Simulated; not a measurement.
**Si3Mo5, one structure, two calculations**

Cell: a COD entry, ions relaxed with PBE at fixed cell.

Space group I4/mcm (No. 140); a = 9.6200, c = 4.9000 Å.

| site | Wyckoff | site symmetry | x | y | z |
| --- | --- | --- | --- | --- | --- |
| Si1 | 4a | 422 | 0.0000 | 0.0000 | 0.2500 |
| Si3 | 8h | m.2m | 0.6674 | 0.1674 | 0.5000 |
| Mo7 | 4b | -42m | 0.5000 | 0.0000 | 0.7500 |
| Mo9 | 16k | m.. | 0.0767 | 0.2240 | 0.0000 |

One atom of each set is listed; the run and its k-mesh use a cell of 16 atoms with edges of 7.23, 7.23, 7.23 Å.

First run. Level of theory: DFT, PBE, plane waves and PAW, scalar-relativistic, 420 eV cutoff, Γ-centred 8×8×8 k-points, Fermi–Dirac smearing 0.05 eV.

```
site  V_zz (10²¹ V/m²)     η
 Si1              3.40  0.00
 Si3              4.03  0.34
 Mo7              1.67  0.00
 Mo9              4.63  0.76
```

Second run. The same atoms and settings, except that spin–orbit coupling is included (fully relativistic PAW files).

(1) What does the second run give?

Answers

(1) 

```json
{"site": "Si1", "V_zz": "3.40", "η": "0.00", "change of V_zz": "0.00"}
{"site": "Si3", "V_zz": "4.03", "η": "0.35", "change of V_zz": "0.00"}
{"site": "Mo7", "V_zz": "1.55", "η": "0.00", "change of V_zz": "-0.12"}
{"site": "Mo9", "V_zz": "4.62", "η": "0.77", "change of V_zz": "-0.01"}
```

The largest change of V_zz is on Mo7, from 1.67 to 1.55.

At this cell the principal stresses reach 5 GPa in size with PBE, which can matter for small gradients. With no gap above 0.1 eV, as in a metal, the gradients converge slowly in k; expect changes of a tenth or more on a denser mesh.

Time and hardware: of two timed runs behind this (inputs of 16 atoms), the shorter needed 54 s of wall time and the longer 3.2 min, on 4 threads of Intel Xeon Platinum 8375C (Ice Lake). Launch command: `dft run input.yaml --threads 4 --pin off --max-ram 8192MiB --backend cpu --events-out ev --progress --plain --runs-dir out`. The hosts were shared, so the times are rough. The program was a development build.
